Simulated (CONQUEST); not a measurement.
## GaP under changes of volume

One of the cells (20.236 Å³/atom); the others are scaled copies at fixed shape and fractional positions:

```
Ga P
1.0
     3.84172    0.00000    0.00000
     0.00000    6.33293    0.00000
     0.00000    0.00000    6.65405
Ga P
4 4
Direct
  0.00000 0.00005 0.66667
  0.50000 0.00005 0.16667
  0.00000 0.50005 0.33333
  0.50000 0.50005 0.83333
  0.00000 0.37395 0.66667
  0.50000 0.37395 0.16667
  0.00000 0.87395 0.33333
  0.50000 0.87395 0.83333
```

Measurements of this composition are mostly on another form, of space group No. 216.

| Item | Value |
| --- | --- |
| Program | CONQUEST 1.3 |
| Functional | PBEsol |
| Potentials or basis | PseudoDojo NC PBEsol, DZP, grid of 36 × 60 × 64 points |
| k mesh | 7 × 4 × 4 |
| Occupations | fermi-dirac, width 0.05 eV |
| Spin | no spin polarisation |

| volume (Å³/atom) | energy over the lowest point (meV/atom) | pressure (GPa) | gap on the mesh (eV) | largest force (eV/Å) |
| --- | --- | --- | --- | --- |
| 19.022 | ? | ? | ? | ? |
| 19.427 | 11.70 | 4.3 | 1.32 | 0.038 |
| 19.831 | 3.48 | 2.3 | 1.31 | 0.030 |
| 20.236 | 0.00 | 0.5 | 1.27 | 0.023 |
| 20.641 | 0.97 | -1.2 | 1.22 | 0.011 |
| 21.046 | 6.00 | -2.8 | 1.17 | 0.002 |
| 21.450 | 14.55 | -4.0 | 1.12 | 0.010 |

What does the run at 19.022 Å³/atom give?

Energy over the lowest point 25.29 meV/atom; pressure 6.5 GPa; gap on the mesh 1.28 eV; largest force 0.046 eV/Å.

Worked out: A Birch-Murnaghan fit of order 3 (a polynomial in V^(-2/3)) to the other rows has its minimum at 20.34 Å³/atom with B0 = V·E''(V) = 85 GPa and B' = 3.8 at fixed shape and positions, which overstates the stiffness. It gives 25.32 meV/atom at 19.022 Å³/atom, against the run's 25.29, and -dE/dV = 6.5 GPa, against 6.5. A parabola through the other rows of the gap, of slope -0.403 eV per unit of ln V there, extrapolates to 1.34 eV, against the run's 1.28.

Energies are extrapolated to zero smearing.

Caveats: an odd mesh through Γ misses points on the zone boundary, where band edges often lie; the basis of atomic orbitals isn't converged, which shifts pressures, moduli and gaps. Spin-orbit coupling on Ga is left out.

Time and hardware: 7 timed runs behind this (PBEsol equation of state) took 2.1 to 2.9 min of wall time each (median 2.3 min), on one thread of AMD EPYC 7R43 (Zen 3). Launch command: `Conquest`. The hosts were shared, so the times are rough.
